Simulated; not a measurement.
Sb: relaxation of cell and atoms with PBEsol

Sb:

```
CELL_PARAMETERS angstrom
2.15420 1.24373 3.75800
-2.15420 1.24373 3.75800
0.00000 -2.48746 3.75800
ATOMIC_POSITIONS crystal
Sb 0.76651 0.76651 0.76651
Sb 0.23349 0.23349 0.23349
```

```json
{
 "Program": "unnamed code",
 "Task": "relaxation of cell and atoms",
 "Functional": "PBEsol",
 "Potentials or basis": "all-electron LAPW, scalar-relativistic",
 "Basis error allowed": "0.001 eV/atom",
 "k mesh": "8 × 8 × 8",
 "Occupations": "fermi-dirac, width 0.05 eV",
 "Spin": "no spin polarisation",
 "Target pressure": "10 GPa"
}
```

- Relaxed volume: 25.46 Å³/atom
- Relaxed cell: a = 4.140 Å, b = 4.140 Å, c = 4.140 Å, α = 60.67°, β = 60.67°, γ = 60.67°
- Space group after relaxing (to 0.05 Å): R-3m (No. 166)
- Energy change on relaxing (the enthalpy is what falls): +120.7 meV/atom
- Ionic steps: 8
- Pressure after relaxing: 10.0 GPa

The path:
| step | energy change (eV) | largest force (eV/Å) | volume (Å³) |
| --- | --- | --- | --- |
| 1 | 0.0000 | 0.1038 | 60.41 |
| 2 | 0.2040 | 0.5566 | 52.31 |
| 3 | 0.2278 | 0.2657 | 51.41 |
| 4 | 0.2138 | 0.0794 | 51.45 |
| 5 | 0.2274 | 0.0649 | 51.18 |
| 6 | 0.2416 | 0.0216 | 50.92 |
| 7 | 0.2414 | 0.0002 | 50.92 |
| 8 | 0.2413 | 0.0002 | 50.92 |

Final structure:
```
Sb
1.0
     2.09072    1.20708    3.36310
    -2.09072    1.20708    3.36310
     0.00000   -2.41415    3.36310
Sb
2
Direct
  0.75299 0.75299 0.75299
  0.24701 0.24701 0.24701
```

Run time: 54 s on 1 thread of Intel(R) Xeon(R) 6975P-C (Granite Rapids), with other jobs on the host, peak memory 0.41 GiB.

Caveat: the volume moved by over 15 %. Spin-orbit coupling is left out, which matters for the levels of Sb.
